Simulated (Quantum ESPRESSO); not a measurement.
Runs of Quantum ESPRESSO 7.5 on ScF3. Symmetry: Pm-3m, No. 221, cubic system. The conventional cell has a = 4.012 Å, b = 4.012 Å, c = 4.012 Å, α = 90.00°, β = 90.00°, γ = 90.00°. Sc (site symmetry m-3m) has 6 F at 2.01 Å as nearest neighbours. F (site symmetry 4/mmm) is surrounded by 2 Sc at 2.01 Å. 

| task | level | potentials or basis | U | cell | k mesh | cutoff (eV) | form of the LDA correlation | mixing beta | start of the occupations | hubbard projectors | q mesh | gap on the mesh (eV) | pressure (GPa) |
| --- | --- | --- | --- | --- | --- | --- | --- | --- | --- | --- | --- | --- | --- |
| phonons | LDA | GBRV 1.5 LDA | - | relaxed | 4 × 4 × 4, shifted | 612 | PZ81 | 0.5 | - | - | - | - | 0.0 |
| phonons | LDA | PseudoDojo 0.4.1 SR LDA standard | - | relaxed | 4 × 4 × 4, shifted | 1143 | PW92 | 0.5 | - | - | - | - | 0.0 |
| Hubbard U by linear response | LDA+U | PseudoDojo 0.4.1 SR LDA standard | Sc d U = 6 eV | as given | 4 × 4 × 4 | 1143 | PW92 | 0.3 | default | ortho-atomic | 2 × 2 × 2 | 7.37 | (a) |
| Wannier functions | LDA | PseudoDojo 0.4.1 SR LDA standard | - | as given | 4 × 4 × 4 | 1143 | PW92 | 0.5 | - | - | - | 6.24 | -3.2 |

Alike in all rows: no spin polarisation; smearing fermi-dirac 0.05 eV.

**Question.** Estimate the missing entries.

**Answer.** (a) 1.7.

Caveats: the Wannier minimisation didn't converge (some runs).

A k mesh can miss the band edges.

Timing: 4 timed runs behind this needed 2.7 to 4.1 min of wall time each, on one thread of Arm Neoverse V2 or Intel Xeon 6975P-C (Granite Rapids). The hosts were shared with other jobs, which can slow a run.
